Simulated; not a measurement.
# MnPt3 (Pm-3m): notebook, part 2 of 2

Earlier steps stand in the parts before.

## 5. Single point, PBEsol, collinear spin, ferromagnetic start

File input.yaml:

```yaml
crystal:
  lattice:
    - [3.9, 0.0, 0.0]
    - [0.0, 3.9, 0.0]
    - [0.0, 0.0, 3.9]
  atoms:
    - { symbol: Pt, position: [0.5, 0.5, 0.0] }
    - { symbol: Pt, position: [0.5, 0.0, 0.5] }
    - { symbol: Pt, position: [0.0, 0.5, 0.5] }
    - { symbol: Mn, position: [0.0, 0.0, 0.0], spin: 3.0 }
hamiltonian:
  xc: pbesol
  pseudopotentials: { kind: paw }
magnetization:
  spin_polarized: true
  initial_magnetization: 3.0
  spin_locking: { lock_magnetization: hard }
kpoints:
  mp_grid: { grid: [6, 6, 6] }
scf:
  occupations: { method: fermi_dirac, width: 0.05 }
  lower_state_search: "off"
output:
  forces: true
  stress: true
  eigenvalues: true
```

Potentials or basis: built-in PAW.

The run is started by

```bash
dft run input.yaml --threads 2 --pin off --max-ram 5632MiB --backend cpu --events-out ev --progress --plain --runs-dir out
```

The program printed:

```text
Warning: output.stress: scf.convergence.dr2_threshold = 1e-7 eV (the SCF's general default) is looser than the 4e-10 eV advised for a printed stress (1e-10 eV for each atom of the cell: 4). What an SCF threshold leaves in a stress goes as its square root, and in the free energy as the threshold itself, and one threshold admits the most on a small cell: of the crystals measured, under no hybrid functional and no lock of the moments, on runs that ended without the residual-converged pass, on stresses that held no estimate of that error, the worst erred by over 100 MPa in a component at 1e-7 eV an atom and by under 5 at 1e-10. Set scf.convergence.dr2_threshold to 4e-10 eV or tighter. The threshold is an SCF's pass mark: one that does not reach it within its budget of iterations ends unconverged, or closes short of it on a stop that the run arms, and scf.convergence.dr2_threshold's page says what that costs each kind of run
Warning: RAYON_NUM_THREADS=2 ignored (pool sized by the plan → 2); use --threads N
Engine: dft, x86_64-unknown-linux-gnu
Pseudopotentials: kind: paw
Pseudopotential: Pt, paw, valence charge 18, recommended cutoff 420 eV (normal), Pt.paw
Pseudopotential: Mn, paw, valence charge 15, recommended cutoff 420 eV (normal), Mn.paw
Functional definition: PBEsol
  exchange = pbesol_x
  correlation = pbesol_c
Crystal: 4 atoms, lattice volume = 59.319 Å³
Basis set: ecut = 420 eV, 1189 PW (Γ), exchange–correlation on 54×54×54 points (8 copies of the dense FFT grid, shifted against one another)
Bands: 44, of which v1, the nominal top of the filled ones, is band 35 counted from 1 (34 counted from 0)
Symmetry: 48 space group operations
Space group: Pm-3m (ITA 221), of the structure as read, at distance tolerance 3.9e-5 Å
Magnetic group: BNS 221.92 (UNI 1594), of the structure as read, at distance tolerance 3.9e-5 Å
k-points: 20 of 216
Non-local potential: Pt, projectors of the file, l = 0: 3, l = 1: 2, l = 2: 2, l = 3: 1
Non-local potential: Mn, projectors of the file, l = 0: 3, l = 1: 2, l = 2: 3, l = 3: 1
PAW form: soft (Blöchl's): semilocal exchange-correlation on the pseudo side does not see the compensation charge
PAW frozen core: Pt, regenerated for the run's functional, and the local potential with it (the file was generated under x = pbe(κ = 0.804, μ = 0.2195149727645171), c = pbe(β = 0.06672455060314922))
PAW frozen core: Mn, regenerated for the run's functional, and the local potential with it (the file was generated under x = pbe(κ = 0.804, μ = 0.2195149727645171), c = pbe(β = 0.06672455060314922))
PAW one-centre angular grid: Pt, 590 points (default); XC on 64 Gauss nodes
[... 37 lines left out ...]
--- Per-component energies (eV) ---
  E_band       = -640.909069
  E_kinetic    = 2214.750478
  E_local      = -6264.086478  (includes V_loc(G=0)·N_el)
  E_nonlocal   = 855.206457
  E_hartree    = 2389.709912
  E_xc         = -893.525779
  E_vxc        = -1051.806104  (∫ρ·V_xc dr)
  E_paw        = -29221.779396  (= ΣΔE_a)
  E_vpaw       = -1174.393856  (= ΣTr[D̂ρ^β])
  E_aug_tail   = 0.000525  (compensation charges beyond the density's cutoff)
  E_ewald      = -10102.554636
  E_core_change = 1.030594  (= ΣΔE_core)
  E_smearing   = -0.019227  (= −TS)
  E_closure    = 0.000000  (closes the sum)
  Σ components = -41021.267549   (vs F -41021.267549, Δ=0.00e0)
--- Forces (eV/Å), atoms counted from 1 ---
  atom   1  Pt    -0.00000000     0.00000000    -0.00000000
  atom   2  Pt    -0.00000000    -0.00000000     0.00000000
  atom   3  Pt     0.00000000     0.00000000     0.00000000
  atom   4  Mn    -0.00000000     0.00000000     0.00000000
  max |Σ_I F_I| component: 6.36e-29 eV/Å
--- Stress (GPa, compression-positive) ---
       -4.750996      -0.000000       0.000000
       -0.000000      -4.750996       0.000000
        0.000000       0.000000      -4.750996
  P = ⅓ Tr σ = -4.7510 GPa (-47.510 kbar)
--- Band table (eV; the first three rows and the last of 40) ---
  k-point 0 ↑: bands = ["-77.1444", "-77.1084", "-77.1084", "-59.5199", "-31.4764", "-31.4764", "-31.4764", "-31.2569", "-31.2569", "-31.2569", "-31.1378", "-31.1378", "-31.1378", "-28.3740", "-28.3740", "-28.3740", "11.4904", "14.3493", "14.9493", "14.9493", "15.2129", "15.2129", "15.2129", "18.0015", "18.0015", "18.0015", "19.7205", "19.7205", "20.9554", "20.9554", "21.1117", "21.1117", "21.1117", "21.5322", "22.0451", "22.0451", "22.0451", "23.0113", "23.0113", "23.0113", "29.7114", "29.7114", "31.4210", "32.2702"]
  k-point 1 ↑: bands = ["-77.1423", "-77.1105", "-77.1084", "-59.5199", "-31.4634", "-31.4634", "-31.4544", "-31.2607", "-31.2607", "-31.2578", "-31.1612", "-31.1468", "-31.1468", "-28.3759", "-28.3747", "-28.3747", "11.8483", "14.5749", "15.0512", "15.2307", "15.3468", "15.4237", "15.4237", "17.7966", "18.1505", "18.1505", "19.5177", "19.7920", "20.1327", "20.1327", "20.6099", "20.8101", "21.1069", "21.2075", "21.2075", "21.2331", "21.5694", "22.0460", "24.6557", "24.6557", "29.5053", "29.7714", "32.2468", "32.2468"]
  k-point 2 ↑: bands = ["-77.1368", "-77.1160", "-77.1084", "-59.5199", "-31.4327", "-31.4327", "-31.3939", "-31.2734", "-31.2734", "-31.2596", "-31.2245", "-31.1645", "-31.1645", "-28.3797", "-28.3761", "-28.3761", "12.8340", "14.9648", "15.3031", "15.7048", "15.9467", "16.0404", "16.0404", "17.3001", "18.3858", "18.3858", "18.7671", "18.7671", "18.9780", "19.3934", "19.8792", "19.9436", "20.1526", "20.2910", "20.2910", "20.8099", "21.0988", "22.0478", "26.8833", "26.8833", "29.0955", "29.1039", "31.0669", "31.0669"]
  k-point 19 ↓: bands = ["-77.2181", "-77.2181", "-77.2181", "-55.5850", "-31.7387", "-31.5366", "-31.5366", "-31.5366", "-31.3078", "-31.3078", "-31.2450", "-31.2450", "-31.2450", "-24.5171", "-24.5171", "-24.5171", "14.5274", "14.5274", "14.5274", "14.7274", "17.3928", "17.3928", "17.3928", "18.4475", "18.4475", "18.4475", "19.1871", "19.1871", "20.8328", "20.8874", "20.8874", "20.8874", "21.3985", "21.3985", "21.3985", "23.0745", "23.0745", "23.0745", "23.4748", "23.4748", "27.0981", "27.0981", "27.0981", "29.4840"]
```

Run time: 9.2 s. Hardware: 2 threads of Intel Xeon at 2.50GHz (Skylake/Cascade Lake), shared host; peak memory 0.41 GiB.

What came out:

```
Free energy     : -41021.2675 eV
Pressure        : -4.8 GPa
Net moment      : 3.00 μB per cell
Absolute moment : 4.48 μB per cell
Site moments    : Pt -0.20; Mn +3.64 μB
```

Caveat: the total moment is fixed, so each spin has its own Fermi level; the PAW data sets come from PBE, with cores solved anew for the run's functional, which leaves a small shift of forces and pressure; the thresholds are loose for stress. Spin-orbit coupling is left out, which matters for the levels of Pt.

## 6. Overview

```tsv
spin	fixed moment (μB)	pressure (GPa)	moment (μB)
collinear, program default start	0.0	-15.3	0.00
collinear, ferromagnetic start	1.0	-11.3	1.00
collinear, ferromagnetic start	2.0	-8.2	2.00
collinear, ferromagnetic start	3.0	-4.8	3.00
```

Alike in all rows: task single point; level PBEsol; potentials or basis built-in PAW; cell as given; k mesh 6 × 6 × 6; cutoff (eV) 420; smearing fermi-dirac 0.05 eV.

Caveats: the total moment is fixed, so each spin has its own Fermi level; the PAW data sets come from PBE, with cores solved anew for the run's functional, which leaves a small shift of forces and pressure; the thresholds are loose for stress.

Absolute energies hang on the potentials; compare differences alone.
